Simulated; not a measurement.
# ZrVF6: a trial structure relaxed, part 2 of 3

Aim: relax ZrVF6 from this start, structure reported for this formula (Fm-3m, No. 225), and see where it ends.

DFT PBE, scalar-relativistic, plane waves, PAW. The steps go on from the part before.

### 4 The relaxation

Contents of input.yaml:

```yaml
crystal:
  lattice:
    - [0.0, 4.0940149567, 4.0940149567]
    - [4.0940149567, 0.0, 4.0940149567]
    - [4.0940149567, 4.0940149567, 0.0]
  atoms:
    - { symbol: Zr, position: [0.0, 0.0, 0.0] }
    - { symbol: V, position: [0.5, 0.5, 0.5], spin: 2.38 }
    - { symbol: F, position: [0.2480004667, 0.7519995333, 0.2480004667] }
    - { symbol: F, position: [0.2480004667, 0.7519995333, 0.7519995333] }
    - { symbol: F, position: [0.7519995333, 0.2480004667, 0.7519995333] }
    - { symbol: F, position: [0.7519995333, 0.2480004667, 0.2480004667] }
    - { symbol: F, position: [0.2480004667, 0.2480004667, 0.7519995333] }
    - { symbol: F, position: [0.7519995333, 0.7519995333, 0.2480004667] }
basis:
  ecutwfc: 420
kpoints:
  mp_grid: { grid: [6, 6, 6] }
hamiltonian:
  xc: pbe
scf:
  occupations: { method: gaussian, width: 0.02 }
output:
  forces: true
  stress: true
  eigenvalues: true
  populations: true
magnetization:
  spin_polarized: true
relax:
  adjacent_minimum: "off"
  f_tol: 0.01
  max_steps: 80
  cell: { stress_tol: 0.05 }
```

The run is started by

```sh
dft run input.yaml --threads 1 --pin off --max-ram 2560MiB --backend cpu --events-out ev --progress --plain --runs-dir out
```

Output:

```text
Warning: RAYON_NUM_THREADS=1 ignored (pool sized by the plan → 1); use --threads N
Engine: dft, aarch64-unknown-linux-gnu
Pseudopotentials: kind: paw
Pseudopotential: Zr, paw, valence charge 12, recommended cutoff 420 eV (normal), Zr.paw
Pseudopotential: V, paw, valence charge 13, recommended cutoff 420 eV (normal), V.paw
Pseudopotential: F, paw, valence charge 7, recommended cutoff 420 eV (normal), F.paw
Functional definition: PBE
  parameter kappa = 0.804
  parameter beta = 0.06672455060314922
  exchange = pbe_x(kappa = kappa, mu = beta*pi^2/3)
  correlation = pbe_c(beta = beta)
Crystal: 8 atoms, lattice volume = 137.239 Å³
Basis set: ecut = 420 eV, 2733 PW (Γ), exchange–correlation on 80×80×80 points (8 copies of the dense FFT grid, shifted against one another)
Bands: 43, of which v1, the nominal top of the filled ones, is band 34 counted from 1 (33 counted from 0)
Symmetry: 48 space group operations
Space group: Fm-3m (ITA 225), of the structure as read, at distance tolerance 5.2e-5 Å
Magnetic group: BNS 225.116 (UNI 1618), of the structure as read, at distance tolerance 5.2e-5 Å
k-points: 16 of 216
Non-local potential: Zr, projectors of the file, l = 0: 3, l = 1: 2, l = 2: 2, l = 3: 2
Non-local potential: V, projectors of the file, l = 0: 3, l = 1: 2, l = 2: 3, l = 3: 1
Non-local potential: F, projectors of the file, l = 0: 2, l = 1: 2, l = 2: 1
PAW form: soft (Blöchl's): semilocal exchange-correlation on the pseudo side does not see the compensation charge
PAW one-centre angular grid: Zr, 590 points (default); XC on 64 Gauss nodes
PAW one-centre angular grid: V, 590 points (default); XC on 64 Gauss nodes
PAW one-centre angular grid: F, 110 points (default); XC on 64 Gauss nodes
Initial density: superposition of atomic densities (chi_scale 0.1, normalization cell, long waves kept (reshape's long-wave potential 0.01 eV rms))
Starting moments: Σ|m| = 2.38 μB on 1 of 8 sites
Initial wavefunctions: pseudopotential atomic-orbital guess
Functional: x = pbe(κ = 0.804, μ = 0.2195149727645171), c = pbe(β = 0.06672455060314922)
SCF iter   1: F=—  HF=-11960.222563 eV  |F-HF|=—  |Δ(HF+E_count)|=         —  Δρ=8.65e-2 (↑8.65e-2 ↓4.85e-2)  dr2=2.34e1  dr2_m=9.87e-1  M=3.000 μB ∫|m|=3.064 μB  β_m=0.30  ethr=3.10e-3  ⟨swp⟩=6.1  Hψ=4909  notcnv=0
Mixer restart at iter 1: flushing history
preconditioner: auto → Resta (q_TF=auto, 2.421 Å⁻¹)  ε∞=5.0  [insulator: Δε(μ)=0.865 eV  Ē_g=11.333 eV  σ=0.020 eV  W_gap=1.00  n_scr=26 (ndim 8)  ℏωp=22.6 eV  f_vac=0.223  D(μ)=0.00/eV (n_scr^D=0)  ε∞_Penn≈5.0]
spin=Collinear: Resta preconditioning applied to the charge; magnetization (m = ρ↑ − ρ↓) channel mixes plain (no charge-response kernel on spin).
SCF iter   2: F=—  HF=-11957.301415 eV  |F-HF|=—  |Δ(HF+E_count)|=    2.92e0  Δρ=4.17e-2 (↑4.17e-2 ↓1.59e-2)  dr2=5.21e0  dr2_m=3.62e-1  M=3.000 μB ∫|m|=3.056 μB  β_m=0.40  ethr=3.10e-3  ⟨swp⟩=3.0  Hψ=3089  notcnv=0  defer=94
SCF iter   3: F=—  HF=-11956.436822 eV  |F-HF|=—  |Δ(HF+E_count)|=   8.65e-1  Δρ=1.40e-2 (↑1.40e-2 ↓8.12e-3)  dr2=9.22e-1  dr2_m=3.44e-2  M=3.000 μB ∫|m|=3.061 μB  β_m=0.55  ethr=3.10e-3  ⟨swp⟩=3.0  Hψ=2942  notcnv=0  defer=92
SCF iter   4: F=—  HF=-11956.168251 eV  |F-HF|=—  |Δ(HF+E_count)|=   2.69e-1  Δρ=4.70e-3 (↑4.70e-3 ↓3.69e-3)  dr2=1.43e-1  dr2_m=2.46e-3  M=3.000 μB ∫|m|=3.070 μB  β_m=0.67  ethr=1.38e-3  ⟨swp⟩=3.6  Hψ=2770  notcnv=0  defer=81
SCF iter   5: F=—  HF=-11956.166033 eV  |F-HF|=—  |Δ(HF+E_count)|=         —  Δρ=3.20e-3 (↑3.20e-3 ↓1.42e-3)  dr2=3.37e-2  dr2_m=1.91e-3  M=3.000 μB ∫|m|=3.071 μB  β_m=0.67  ethr=2.14e-4  ⟨swp⟩=2.8  Hψ=2481  notcnv=0  defer=79
Mixer restart at iter 5: flushing history
SCF iter   6: F=—  HF=-11956.175074 eV  |F-HF|=—  |Δ(HF+E_count)|=   9.04e-3  Δρ=9.36e-4 (↑9.36e-4 ↓8.01e-4)  dr2=8.57e-3  dr2_m=1.17e-4  M=3.000 μB ∫|m|=3.073 μB  β_m=0.75  ethr=5.03e-5  ⟨swp⟩=2.6  Hψ=2788  notcnv=0  defer=79
SCF iter   7: F=—  HF=-11956.179135 eV  |F-HF|=—  |Δ(HF+E_count)|=   4.06e-3  Δρ=6.57e-4 (↑6.57e-4 ↓4.78e-4)  dr2=3.57e-3  dr2_m=3.61e-5  M=3.000 μB ∫|m|=3.072 μB  β_m=0.88  ethr=1.28e-5  ⟨swp⟩=2.0  Hψ=2216  notcnv=0  defer=80
SCF iter   8: F=—  HF=-11956.182324 eV  |F-HF|=—  |Δ(HF+E_count)|=   3.19e-3  Δρ=3.16e-4 (↑3.16e-4 ↓1.61e-4)  dr2=4.38e-4  dr2_m=1.38e-5  M=3.000 μB ∫|m|=3.073 μB  β_m=0.93  ethr=5.32e-6  ⟨swp⟩=2.5  Hψ=2422  notcnv=0  defer=80
SCF iter   9: F=—  HF=-11956.182365 eV  |F-HF|=—  |Δ(HF+E_count)|=   4.10e-5  Δρ=1.83e-4 (↑1.83e-4 ↓1.55e-4)  dr2=1.10e-4  dr2_m=4.81e-6  M=3.000 μB ∫|m|=3.073 μB  β_m=0.79  ethr=6.54e-7  ⟨swp⟩=2.0  Hψ=2170  notcnv=0  defer=80
SCF iter  10: F=—  HF=-11956.182333 eV  |F-HF|=—  |Δ(HF+E_count)|=   3.24e-5  Δρ=8.91e-5 (↑8.91e-5 ↓2.14e-5)  dr2=1.39e-5  dr2_m=2.26e-6  M=3.000 μB ∫|m|=3.073 μB  β_m=0.88  ethr=1.64e-7  ⟨swp⟩=2.0  Hψ=2084  notcnv=0  defer=80
SCF iter  11: F=—  HF=-11956.182331 eV  |F-HF|=—  |Δ(HF+E_count)|=   1.87e-6  Δρ=1.07e-5 (↑1.05e-5 ↓1.07e-5)  dr2=4.70e-7  dr2_m=9.67e-9  M=3.000 μB ∫|m|=3.073 μB  β_m=0.94  ethr=2.07e-8  ⟨swp⟩=2.1  Hψ=2416  notcnv=0  defer=80
SCF iter  12: F=—  HF=-11956.182329 eV  |F-HF|=—  |Δ(HF+E_count)|=   1.37e-6  Δρ=5.45e-6 (↑5.45e-6 ↓2.15e-6)  dr2=5.82e-8  dr2_m=7.21e-9  M=3.000 μB ∫|m|=3.073 μB  β_m=0.97  ethr=7.02e-10  ⟨swp⟩=2.1  Hψ=2236  notcnv=0  defer=80
SCF iter  13: F=-11956.182329 eV  HF=-11956.182329 eV  |F-HF|=1.03e-9  |Δ(HF+E_count)|=   1.01e-7  Δρ=6.26e-7 (↑6.26e-7 ↓3.59e-7)  dr2=9.15e-10  dr2_m=9.11e-11  M=3.000 μB ∫|m|=3.073 μB  ethr=8.68e-11  ⟨swp⟩=8.5  Hψ=5918  notcnv=0
SCF 1 converged in 13 iterations: F = -11956.182329 eV  dr2 = 9.15e-10
relax step   1: F+E_penalty+E_count = -11956.18232924 eV  Δ(F+E_penalty+E_count) = +0.000e0 eV  max|allowed force component| = 2.453e-2 eV/Å  Δτ_max = 0.0000 Å  P = +0.112 GPa  Ω = 137.239 Å³  (13 SCF iters, dr2 threshold 1.00e-7 eV, accepted)
Crystal: 8 atoms, lattice volume = 137.356 Å³
Initial density: handed on by an earlier stage of this run
Starting moments: Σ|m| = 2.38 μB on 1 of 8 sites; this step starts from the density that it was given
Initial wavefunctions: those handed on with the density
iter 1 solved again at ethr=4.57e-8 eV; its pass at ethr=3.10e-3 eV (dr2=3.06e-5 eV) is discarded
SCF iter   1: F=—  HF=-11956.182039 eV  |F-HF|=—  |Δ(HF+E_count)|=         —  Δρ=9.05e-5 (↑9.05e-5 ↓6.31e-5)  dr2=2.60e-5  dr2_m=1.49e-6  M=3.000 μB ∫|m|=3.073 μB  β_m=0.65  ethr=4.57e-8  ⟨swp⟩=2.0  Hψ=5481  notcnv=0
preconditioner: auto → Resta (q_TF=auto, 2.421 Å⁻¹)  ε∞=3.7  [insulator: Δε(μ)=1.173 eV  Ē_g=13.769 eV  σ=0.020 eV  W_gap=1.00  n_scr=26 (ndim 8)  ℏωp=22.6 eV  f_vac=0.309  D(μ)=0.00/eV (n_scr^D=0)  ε∞_Penn≈3.7]
spin=Collinear: Resta preconditioning applied to the charge; magnetization (m = ρ↑ − ρ↓) channel mixes plain (no charge-response kernel on spin).
SCF iter   2: F=—  HF=-11956.182033 eV  |F-HF|=—  |Δ(HF+E_count)|=   6.00e-6  Δρ=3.63e-5 (↑3.63e-5 ↓2.73e-5)  dr2=4.41e-6  dr2_m=2.09e-7  M=3.000 μB ∫|m|=3.073 μB  β_m=0.59  ethr=3.88e-8  ⟨swp⟩=2.2  Hψ=2197  notcnv=0
SCF iter   3: F=—  HF=-11956.182032 eV  |F-HF|=—  |Δ(HF+E_count)|=   9.54e-7  Δρ=1.35e-5 (↑1.35e-5 ↓1.24e-5)  dr2=1.10e-6  dr2_m=2.45e-8  M=3.000 μB ∫|m|=3.073 μB  β_m=0.68  ethr=6.58e-9  ⟨swp⟩=2.1  Hψ=1913  notcnv=0
SCF iter   4: F=—  HF=-11956.182032 eV  |F-HF|=—  |Δ(HF+E_count)|=   3.87e-7  Δρ=7.83e-6 (↑7.83e-6 ↓6.10e-6)  dr2=2.92e-7  dr2_m=5.07e-9  M=3.000 μB ∫|m|=3.073 μB  β_m=0.69  ethr=1.65e-9  ⟨swp⟩=2.3  Hψ=2139  notcnv=0
SCF iter   5: F=—  HF=-11956.182032 eV  |F-HF|=—  |Δ(HF+E_count)|=   1.05e-7  Δρ=4.26e-6 (↑4.26e-6 ↓1.86e-6)  dr2=4.45e-8  dr2_m=4.79e-9  M=3.000 μB ∫|m|=3.073 μB  β_m=0.84  ethr=4.37e-10  ⟨swp⟩=2.0  Hψ=1988  notcnv=0
SCF iter   6: F=—  HF=-11956.182032 eV  |F-HF|=—  |Δ(HF+E_count)|=   1.57e-8  Δρ=1.08e-6 (↑1.08e-6 ↓7.41e-7)  dr2=5.00e-9  dr2_m=2.12e-10  M=3.000 μB ∫|m|=3.073 μB  β_m=0.90  ethr=6.64e-11  ⟨swp⟩=2.0  Hψ=2298  notcnv=0
SCF iter   7: F=-11956.182032 eV  HF=-11956.182032 eV  |F-HF|=1.22e-9  |Δ(HF+E_count)|=   5.67e-9  Δρ=4.03e-7 (↑4.03e-7 ↓2.25e-7)  dr2=4.94e-10  dr2_m=3.76e-11  M=3.000 μB ∫|m|=3.073 μB  ethr=7.46e-12  ⟨swp⟩=1.8  Hψ=3826  notcnv=0
SCF 2 converged in 7 iterations: F = -11956.182032 eV  dr2 = 4.94e-10
relax step   2: F+E_penalty+E_count = -11956.18203183 eV  Δ(F+E_penalty+E_count) = +2.974e-4 eV  max|allowed force component| = 3.154e-3 eV/Å  Δτ_max = 0.0007 Å  P = -0.009 GPa  Ω = 137.356 Å³  energy of the carried Pulay correction = -3.907e-4 eV  (7 SCF iters, dr2 threshold 3.76e-8 eV, accepted)
Initial wavefunctions: pseudopotential atomic-orbital guess (no wavefunctions were taken with the density)
iter 1 solved again at ethr=8.03e-8 eV; its pass at ethr=3.10e-3 eV (dr2=5.38e-5 eV) is discarded
SCF iter   1: F=—  HF=-11956.182524 eV  |F-HF|=—  |Δ(HF+E_count)|=         —  Δρ=5.49e-6 (↑5.49e-6 ↓5.39e-6)  dr2=2.45e-8  dr2_m=9.89e-11  M=3.000 μB ∫|m|=3.073 μB  β_m=0.65  ethr=8.03e-8  ⟨swp⟩=3.1  Hψ=8916  notcnv=0
preconditioner: auto → Resta (q_TF=auto, 2.421 Å⁻¹)  ε∞=3.7  [insulator: Δε(μ)=1.173 eV  Ē_g=13.767 eV  σ=0.020 eV  W_gap=1.00  n_scr=26 (ndim 8)  ℏωp=22.6 eV  f_vac=0.309  D(μ)=0.00/eV (n_scr^D=0)  ε∞_Penn≈3.7]
spin=Collinear: Resta preconditioning applied to the charge; magnetization (m = ρ↑ − ρ↓) channel mixes plain (no charge-response kernel on spin).
SCF iter   2: F=—  HF=-11956.182527 eV  |F-HF|=—  |Δ(HF+E_count)|=   3.20e-6  Δρ=2.04e-6 (↑1.98e-6 ↓2.04e-6)  dr2=1.12e-8  dr2_m=2.41e-11  M=3.000 μB ∫|m|=3.073 μB  β_m=0.48  ethr=3.65e-11  ⟨swp⟩=2.8  Hψ=2789  notcnv=0
SCF iter   3: F=—  HF=-11956.182527 eV  |F-HF|=—  |Δ(HF+E_count)|=  7.53e-10  Δρ=1.11e-6 (↑1.11e-6 ↓1.11e-6)  dr2=9.97e-10  dr2_m=6.53e-12  M=3.000 μB ∫|m|=3.073 μB  β_m=0.57  ethr=1.68e-11  ⟨swp⟩=2.0  Hψ=1912  notcnv=0
SCF iter   4: F=—  HF=-11956.182527 eV  |F-HF|=—  |Δ(HF+E_count)|=  7.13e-10  Δρ=4.73e-7 (↑4.73e-7 ↓4.47e-7)  dr2=2.07e-10  dr2_m=5.84e-12  M=3.000 μB ∫|m|=3.073 μB  β_m=0.59  ethr=1.49e-12  ⟨swp⟩=2.3  Hψ=2048  notcnv=0
SCF iter   5: F=—  HF=-11956.182527 eV  |F-HF|=—  |Δ(HF+E_count)|=  1.55e-10  Δρ=1.31e-7 (↑1.31e-7 ↓1.05e-7)  dr2=4.41e-11  dr2_m=1.22e-12  M=3.000 μB ∫|m|=3.073 μB  β_m=0.80  ethr=1.00e-12  ⟨swp⟩=1.0  Hψ=1376  notcnv=0
SCF iter   6: F=-11956.182527 eV  HF=-11956.182527 eV  |F-HF|=1.64e-11  |Δ(HF+E_count)|=  3.64e-12  Δρ=4.10e-8 (↑4.10e-8 ↓2.06e-8)  dr2=1.25e-11  dr2_m=2.54e-13  M=3.000 μB ∫|m|=3.073 μB  ethr=1.00e-12  ⟨swp⟩=2.1  Hψ=3913  notcnv=0
SCF 3 converged in 6 iterations: F = -11956.182527 eV  dr2 = 1.25e-11
relax step   3: F+E_penalty+E_count = -11956.18252749 eV  Δ(F+E_penalty+E_count) = -4.957e-4 eV  max|allowed force component| = 3.123e-3 eV/Å  Δτ_max = 0.0000 Å  P = -0.003 GPa  Ω = 137.356 Å³  stress off target by 2.86e-3 GPa  SCF on the basis re-selected at this cell (its energy is not comparable with the rows above)  (6 SCF iters)
basis re-selected at this cell: Δ(F+E_penalty+E_count) = -4.957e-4 eV, ΔP = +0.006 GPa vs the last step (what re-selecting the basis moved, of the pressure what is left beyond the Pulay correction that the steps carried, after the strain that the cell walked since its last selection, with what the two solves' SCF thresholds leave and, on support functions, any second-order correction that the steps lacked; it is no measure of the basis error at this ecutwfc). This SCF's stress stands 2.86e-3 GPa from its target on what of the cell is left free (relax.cell.stress_tol is 5.00e-2 GPa) and its largest allowed force component is 3.12e-3 eV/Å (relax.f_tol is 1.00e-2 eV/Å): within both
SCF converged after 6 iterations
Magnetization: 3.0000 μB (35.0000 up, 32.0000 down)
Absolute magnetization: 3.0750 μB (∫|ρ↑−ρ↓|, with the PAW one-centre terms)
Spin contamination: 0.0040 ħ² per cell (⟨S²⟩ above its minimum at these occupations)
Per-site moments (μB) at R_I (Å): [(0.06318517862571708, 0.8381531997816127), (2.1631612065950465, 0.851108417880913), (0.006610244768201999, 0.8381531997816127), (0.006610244768202053, 0.8381531997816127), (0.00661024476820205, 0.8381531997816127), (0.006610244768201978, 0.8381531997816127), (0.006610244768202072, 0.8381531997816127), (0.006610244768202093, 0.8381531997816127)]
Free energy (F): -11956.182527 eV
Harris-Foulkes:  -11956.182527 eV  (|F-HF|=1.64e-11)
Internal energy: -11956.182527 eV  (E = F + TS)
E sigma→0 (E₀):  -11956.182527 eV
Fermi energy:    5.885719 eV
--- Per-component energies (eV) ---
  E_band       = -832.339372
  E_kinetic    = 1903.350560
  E_local      = -7408.501134  (includes V_loc(G=0)·N_el)
  E_nonlocal   = 477.187307
  E_hartree    = 2919.680685
  E_xc         = -767.779305
  E_vxc        = -965.335093  (∫ρ·V_xc dr)
  E_paw        = -5272.986103  (= ΣΔE_a)
  E_vpaw       = -678.415339  (= ΣTr[D̂ρ^β])
  E_aug_tail   = 0.012764  (compensation charges beyond the density's cutoff)
  E_ewald      = -3807.147301
  E_smearing   = -0.000000  (= −TS)
  E_closure    = 0.000000  (closes the sum)
  Σ components = -11956.182527   (vs F -11956.182527, Δ=0.00e0)
--- Forces (eV/Å), atoms counted from 1 ---
  atom   1  Zr    -0.00000000     0.00000000    -0.00000000
  atom   2  V      0.00000000    -0.00000000     0.00000000
  atom   3  F      0.00000000     0.00312288     0.00000000
  atom   4  F     -0.00312288     0.00000000     0.00000000
  atom   5  F     -0.00000000    -0.00312288    -0.00000000
  atom   6  F      0.00312288    -0.00000000    -0.00000000
  atom   7  F      0.00000000     0.00000000     0.00312288
  atom   8  F     -0.00000000    -0.00000000    -0.00312288
  max |Σ_I F_I| component: 3.61e-18 eV/Å
--- Stress (GPa, compression-positive) ---
       -0.002856      -0.000000       0.000000
       -0.000000      -0.002856      -0.000000
       -0.000000      -0.000000      -0.002856
  P = ⅓ Tr σ = -0.0029 GPa (-0.029 kbar)
--- Band table (eV; the first three rows and the last of 32) ---
  k-point 0 ↑: bands = ["-59.6866", "-46.2561", "-33.6125", "-33.6125", "-33.6125", "-24.7809", "-24.7809", "-24.7809", "-20.2662", "-20.0760", "-20.0760", "-19.2512", "-19.2512", "-19.2512", "-3.4599", "-3.4215", "-3.4215", "-2.4928", "-2.4928", "-2.4928", "-1.9386", "-1.9386", "-1.9386", "-0.8673", "-0.8673", "-0.8673", "-0.8475", "-0.8475", "-0.8475", "-0.3074", "-0.3074", "-0.3074", "4.8690", "4.8690", "4.8690", "6.9218", "6.9218", "7.0172", "7.0172", "7.0172", "7.3691", "11.0456", "11.0456"]
  k-point 1 ↑: bands = ["-59.6866", "-46.2561", "-33.6125", "-33.6125", "-33.6125", "-24.7842", "-24.7817", "-24.7817", "-20.2224", "-20.0675", "-20.0675", "-19.2960", "-19.2597", "-19.2597", "-3.3650", "-3.3650", "-3.3490", "-2.4442", "-2.4125", "-2.4125", "-2.0109", "-1.9559", "-1.9559", "-1.0354", "-0.9929", "-0.9929", "-0.8685", "-0.8685", "-0.8139", "-0.3630", "-0.3630", "-0.3442", "4.9522", "4.9586", "4.9586", "6.9423", "6.9584", "6.9584", "7.0688", "7.0688", "7.6527", "10.8579", "10.8579"]
  k-point 2 ↑: bands = ["-59.6866", "-46.2561", "-33.6124", "-33.6124", "-33.6124", "-24.7906", "-24.7833", "-24.7833", "-20.1193", "-20.0499", "-20.0499", "-19.4013", "-19.2773", "-19.2773", "-3.2366", "-3.2366", "-3.0542", "-2.3735", "-2.1896", "-2.1896", "-2.1352", "-2.0187", "-2.0187", "-1.4310", "-1.3257", "-1.3257", "-0.8391", "-0.8391", "-0.7225", "-0.5110", "-0.5110", "-0.4423", "5.1319", "5.1501", "5.1501", "6.7750", "6.8256", "6.8256", "7.3961", "7.3961", "8.4274", "10.4630", "10.4630"]
  k-point 15 ↓: bands = ["-57.1037", "-46.1704", "-31.0743", "-31.0743", "-31.0740", "-24.6941", "-24.6897", "-24.6891", "-20.1873", "-20.0681", "-20.0338", "-19.2900", "-19.2226", "-19.2211", "-3.6929", "-3.2764", "-2.8692", "-2.3091", "-1.9888", "-1.9754", "-1.7127", "-1.6196", "-1.6035", "-1.2496", "-1.1371", "-1.0817", "-1.0756", "-1.0594", "-0.9501", "-0.9258", "-0.6598", "-0.3855", "6.6664", "6.9078", "6.9675", "8.2127", "8.2137", "8.2546", "8.3468", "8.4471", "9.7076", "10.2755", "10.8226"]
--- Relaxed structure (2 steps of the walk, 2 accepted, 1 SCFs on fresh bases) ---
  F+E_penalty+E_count = -11956.18252749 eV   max|allowed force component| = 3.123e-3 eV/Å   (the final SCF, on the basis selected at the relaxed cell)
  cell:  # Å, volume = 137.3564 Å³
    - [0.0, 4.09517967918188, 4.09517967918188]
    - [4.09517967918188, -1.5923037602798716e-35, 4.09517967918188]
    - [4.09517967918188, 4.09517967918188, 9.55382256167923e-36]
  atoms:
    - { symbol: Zr, position: [1.6551633664515103e-21, -1.6551633664515103e-21, -1.6551633664515118e-21] }
    - { symbol: V, position: [0.5, 0.5, 0.5] }
    - { symbol: F, position: [0.2480827099302081, 0.7519172900697919, 0.2480827099302081] }
    - { symbol: F, position: [0.2480827099302081, 0.7519172900697919, 0.7519172900697919] }
    - { symbol: F, position: [0.7519172900697919, 0.2480827099302081, 0.7519172900697919] }
    - { symbol: F, position: [0.7519172900697919, 0.2480827099302081, 0.2480827099302081] }
    - { symbol: F, position: [0.2480827099302081, 0.2480827099302081, 0.7519172900697919] }
    - { symbol: F, position: [0.7519172900697919, 0.7519172900697919, 0.2480827099302081] }
--- Löwdin populations: 8 sites ---
  site symbol       q [e]    m [muB]
     0     Zr     10.2295     0.1512
     1      V     11.7560     2.8156
     2      F      7.4711     0.0029
     3      F      7.4711     0.0029
     4      F      7.4711     0.0029
     5      F      7.4711     0.0029
     6      F      7.4711     0.0029
     7      F      7.4711     0.0029
  spilling = 0.002807 (of n_electrons = 67.000000)
```

Wall time 51 s (1 thread of Arm Neoverse V1, shared host); peak memory 0.5 GiB.

Relaxation path:

```
step  energy from step 1 (eV/cell)  largest force component (eV/Å)  pressure (GPa)  volume (Å³)
   1                        0.0000                          0.0245            0.11       137.24
   2                        0.0003                          0.0032           -0.01       137.36
   3                       -0.0002                          0.0031            0.00       137.36
```

Step 1 is the start. Step 3 repeats the geometry before it on a plane-wave basis chosen anew for that cell, so its energy need not be comparable with the rows above.

Lengths and angles in the start's conventional setting:

|  | before | after | change |
| --- | --- | --- | --- |
| a (Å) | 8.188 | 8.190 | 0.0 % |
| b (Å) | 8.188 | 8.190 | 0.0 % |
| c (Å) | 8.188 | 8.190 | 0.0 % |
| volume (Å³/atom) | 17.15 | 17.17 | +0.1 % |
| shortest distance (Å) | 2.031 | 2.032 | +0.1 % |
| space group (0.01 Å) | Fm-3m | Fm-3m | same |

The run keeps the 48 symmetry operations of the start, so it could not have lowered the symmetry.

By site:

```csv
atom,moment in the atom's sphere (μB),Löwdin electrons
Zr1,0.06,10.23
V2,2.16,11.76
F3,0.01,7.47
F4,0.01,7.47
F5,0.01,7.47
F6,0.01,7.47
F7,0.01,7.47
F8,0.01,7.47
```

The Löwdin counts miss 0.19 of the 67 electrons, which the atomic orbitals do not span, so they are no charges.

(Continued in part 3 of 3.)
